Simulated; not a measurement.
## SiO2: ¹⁷O nuclear quadrupole resonance

Cell: a computed structure from the Materials Project (it need not be an observed phase), atoms as given.

Space group P2_1 (No. 4); a = 5.1868, b = 8.4647, c = 5.2265 Å, β = 119.22°.

```csv
site,Wyckoff,site symmetry,x,y,z
Si1,2a,1,0.6224,0.9388,0.3524
Si3,2a,1,0.2891,0.0636,0.6857
O5,2a,1,0.9386,0.0266,0.5291
O7,2a,1,0.4408,0.0122,0.0264
O8,2a,1,0.5637,0.4651,0.4762
O9,2a,1,0.3335,0.2511,0.6660
```

One atom of each set is listed.

Computed with an electronic-structure code: DFT, r2SCAN, plane waves and PAW (field gradients read without the response of the frozen cores, which leaves them typically 4 to 6 % off), scalar-relativistic, 500 eV cutoff, Γ-centred 5×3×5 k-points, Fermi–Dirac smearing 0.02 eV.

¹⁷O: I = 5/2, Q = -25.58 mb (year-2017 value). Static lattice, zero field.

Q: At which frequencies do the ¹⁷O NQR lines lie?

A: For I = 5/2 and η = 0 the lines are 3|C_Q|/20 and twice that; η pulls their ratio below 2.

```csv
site,atoms,V_zz (10²¹ V/m²),C_Q (MHz),η,line frequencies (MHz)
O5,2,10.75,-6.65,0.05,"1.00, 1.99"
O7,2,10.92,-6.76,0.02,"1.01, 2.03"
O8,2,10.56,-6.53,0.09,"0.987, 1.96"
O9,2,10.96,-6.78,0.00,"1.02, 2.03"
```

At O5, O7, O8 and O9 V_zz points along the line of its two bonds (within 1°) in each case.

Run time: the run behind this (12 atoms in its input) needed 53 s of wall time on one thread of Intel Xeon Platinum 8259CL (Skylake/Cascade Lake), with a peak memory of 0.9 GiB. The command was `dft run input.yaml --threads 1 --pin off --max-ram 3072MiB --backend cpu --events-out ev --progress --plain --runs-dir out`. The host was shared, so the time is rough. The program was a development build.
